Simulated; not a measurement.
# Si: from pressures at one cell to lattice constants

Space group Fd-3m:1 (No. 227). a = 5.431 Å, b = 5.431 Å, c = 5.431 Å, α = 90.00°, β = 90.00°, γ = 90.00°
| atom | site | symmetry | x | y | z |
| --- | --- | --- | --- | --- | --- |
| Si | 8a | -43m | 0.5000 | 0.0000 | 0.5000 |

The runs use the primitive cell with vectors (0.000, 2.715, 2.715), (2.715, 0.000, 2.715), (2.715, 2.715, 0.000) Å, to which the k mesh refers.

The structure is an experimental refinement, used without relaxation.

All-electron LAPW, scalar-relativistic.

Numerical set-up: a Γ-centred 11×11×11 k mesh, Fermi–Dirac smearing of 0.08 eV, basis error target 0.25 meV/atom, no spin polarisation.

With PBE, a Birch–Murnaghan fit over five volumes gives V0 = 20.45 Å³/atom, B0 = 88.5 GPa and B0′ = 4.24. At the listed cell (20.02 Å³/atom) the functionals give these pressures:

```csv
functional,P (GPa)
PBE,1.97
LDA,-1.55
PBEsol,0.08
r²SCAN,0.72
```

Taking the stiffness at this cell, B = B0 + B0′P = 96.9 GPa, to hold for all functionals, estimate each one's zero-pressure volume for this shape.

Murnaghan's form from the cell, V0 = V (1 − B0′P/B)^(−1/B0′), gives LDA 19.71, PBEsol 20.04, r²SCAN 20.18 Å³/atom, against 20.45 for PBE; in length, LDA -1.2 %, PBEsol -0.7 %, r²SCAN -0.5 % from PBE. Each functional's own stiffness differs, by 20 to 30 % at times, and the shifts of volume are uncertain by as much.

A second LDA run at V/V(cell) = 1.04 gives -4.78 GPa. Use both LDA points to improve its estimate.

The mean modulus over that step is −ΔP/Δln V = 82 GPa. A Murnaghan curve with the same B0′ through both points has B0 = 96 GPa and V0 = 19.69 Å³/atom, which confirms the first estimate of 19.71.

A second PBEsol run at V/V(cell) = 0.96 gives 4.26 GPa. Use both PBEsol points to improve its estimate.

The mean modulus over that step is −ΔP/Δln V = 102 GPa. A Murnaghan curve with the same B0′ through both points has B0 = 93 GPa and V0 = 20.04 Å³/atom, which confirms the first estimate of 20.04.

A second r²SCAN run at V/V(cell) = 1.04 gives -2.88 GPa. Use both r²SCAN points to improve its estimate.

The mean modulus over that step is −ΔP/Δln V = 92 GPa. A Murnaghan curve with the same B0′ through both points has B0 = 97 GPa and V0 = 20.17 Å³/atom, which confirms the first estimate of 20.18.

Cost: 18 timed runs behind this (inputs of 2 atoms) took 5.1 to 14 s of wall time each (median 6.7 s), on one thread of Intel Xeon Platinum 8488C (Sapphire Rapids), where recorded. Some hosts were shared, and the program was a development build.
